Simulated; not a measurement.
# EuIrGe3 (EuGe3Ir-type): equation of state

An exercise on one series of results from a longer session: the logs are not shown, and one member is left open.

Computed with an electronic-structure code (DFT PBE+U (U_eff = 6 eV on Eu 4f), scalar-relativistic, plane waves, PAW, unless a step's input says otherwise).

1 further run of the same task is left out (it didn't finish). Runs told in other sessions of the task aren't counted.

## The system as given

The structure is tetragonal, space group I4mm (No. 107). Conventional cell: a = 4.486 Å, b = 4.486 Å, c = 10.162 Å, α = 90.00°, β = 90.00°, γ = 90.00°. Around Eu (site symmetry 4mm) lie 12 Ge at 3.29 to 3.43 Å and 5 Ir at 3.52 to 3.55 Å. Around Ge (site symmetry 2mm) lie 2 Ir at 2.48 Å and 2 Ge at 2.76 Å. Around Ge (site symmetry 4mm) lie 1 Ir at 2.41 Å and 4 Ge at 2.76 Å. Ir (site symmetry 4mm) has 5 Ge at 2.41 to 2.48 Å in its first shell of neighbours.

As a file:

```
Eu Ge Ir
1.0
    -2.24289    2.24289    5.08086
     2.24289   -2.24289    5.08086
     2.24289    2.24289   -5.08086
Eu Ge Ir
1 3 1
Direct
  0.99967 0.99967 0.00000
  0.24444 0.74444 0.50000
  0.74444 0.24444 0.50000
  0.58550 0.58550 0.00000
  0.34854 0.34854 0.00000
```

An earlier run at PBE+U (U_eff = 6 eV on Eu 4f) left this cell at 20.448 Å³/atom and 0.12 GPa (8×8×8 mesh).

Volume factors to run: 0.980, 1.020, 0.960, 1.040, 1.070, 1.100, 0.945.

Set-up of the first run:

Input file input.yaml:

```yaml
crystal:
  lattice:
    - [-2.2278372533, 2.2278372533, 5.0467611835]
    - [2.2278372533, -2.2278372533, 5.0467611835]
    - [2.2278372533, 2.2278372533, -5.0467611835]
  atoms:
    - { symbol: Eu, position: [-0.0003294824, -0.0003294824, 0.0], spin: 7.6 }
    - { symbol: Ge, position: [0.2444443811, 0.7444443811, 0.5] }
    - { symbol: Ge, position: [0.7444443811, 0.2444443811, 0.5] }
    - { symbol: Ge, position: [0.5855000512, 0.5855000512, 0.0] }
    - { symbol: Ir, position: [0.348540669, 0.348540669, 0.0] }
basis:
  ecutwfc: 420
  ecutrho_ratio: 4
kpoints:
  mp_grid: { grid: [8, 8, 8] }
hamiltonian:
  xc: pbe
  hubbard:
    sites:
      - { species: Eu, l: f, u_eff: 6.0, starting_ns: start.occupation_matrices }
    ns_hold: { iters: 6 }
scf:
  occupations: { method: gaussian, width: 0.05 }
  lower_state_search: "off"
output:
  forces: true
  stress: true
  eigenvalues: true
  populations: true
magnetization:
  spin_polarized: true
relax:
  f_tol: 0.01
  max_steps: 40
  cell: { stress_tol: 0.1, fix: [volume] }
```

start.occupation_matrices holds the open shells' occupation matrices from the neighbouring geometry.

Launch:

```sh
$ dft run input.yaml --threads 4 --pin off --max-ram 7168MiB --backend cpu --events-out ev --progress --plain --runs-dir out
```

Among the steps run: Volume × 0.980; Volume × 1.020; Scaling the volume by 0.960; At 1.040 of the relaxed volume; At 1.070 of the relaxed volume; At 1.100 of the relaxed volume; At 0.945 of the relaxed volume.

One table of the session follows, with a row left open; its other results are not shown here.

It belongs to the step «Energy and pressure against volume». 

| volume (Å³/atom) | energy (meV/atom) | pressure (GPa) | moment of atom 1 (μB) |
| --- | --- | --- | --- |
| 19.323 | 19.51 | 5.77 | 6.89 |
| 19.630 | 10.16 | 4.04 | 6.89 |
| 20.039 | 2.59 | 1.96 | 6.90 |
| 20.448 | 0.00 | 0.12 | 6.91 |
| 20.857 | 1.86 | -1.52 | 6.91 |
| 21.266 | ? | ? | ? |
| 21.879 | 22.75 | -4.89 | 6.93 |
| 22.492 | 44.68 | -6.51 | 6.94 |

Q: Estimate the row for volume (Å³/atom) = 21.266 from the others.

Worked estimate for «energy (meV/atom)». A straight line through the neighbours (20.857, 1.86) and (21.879, 22.75) gives 1.86 + (22.75 − 1.86) × (21.266 − 20.857) / (21.879 − 20.857) = 10.22; a parabola fitted to 4 rows on both sides gives 7.80.

As computed: energy (meV/atom): 7.62; pressure (GPa): -2.98; moment of atom 1 (μB): 6.92. In «energy (meV/atom)» the line misses by +2.60 and the parabola by +0.18.

Limits of these values: Warnings in the runs' records: filled band counts differ across k points, stability check not made.

Timing: 8 of the runs behind this (inputs of 5 atoms) took 27 to 36 s of wall time each (median 28 s), on 4 threads of AMD EPYC 9R45 (Zen 5). The hosts were shared, and the program was a development build.
